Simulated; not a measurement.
## Sn2Ir: single point with PBE

The system is Sn2Ir.

```
CELL_PARAMETERS angstrom
0.00000 3.16900 3.16900
3.16900 0.00000 3.16900
3.16900 3.16900 0.00000
ATOMIC_POSITIONS crystal
Ir 0.00000 0.00000 0.00000
Sn 0.75000 0.75000 0.75000
Sn 0.25000 0.25000 0.25000
```

```json
{
 "Program": "unnamed code",
 "Task": "single point",
 "Functional": "PBE",
 "Potentials or basis": "all-electron LAPW, scalar-relativistic",
 "Cutoff": "273 eV (chosen from the basis error)",
 "Basis error allowed": "0.001 eV/atom",
 "k mesh": "7 × 7 × 7",
 "Occupations": "fermi-dirac, width 0.05 eV",
 "Spin": "no spin polarisation"
}
```

The pressure is 5.3 GPa and the band gap on the k mesh is none (metal or under the smearing width).

Levels at points of the mesh, in eV from the Fermi level:
| k point | band 39 | band 40 | band 41 | band 42 | band 43 | band 44 | band 45 | band 46 | band 47 | band 48 |
| --- | --- | --- | --- | --- | --- | --- | --- | --- | --- | --- |
| (0.00, 0.00, 0.00) | -2.17 | -2.15 | -2.15 | 3.63 | 3.63 | 3.63 | 3.95 | 3.95 | 3.95 | 4.59 |

It took 9.2 s on 2 threads of Arm Neoverse V2, on a shared host, peak memory 0.42 GiB.

Spin-orbit coupling is left out, which matters for the levels of Ir.
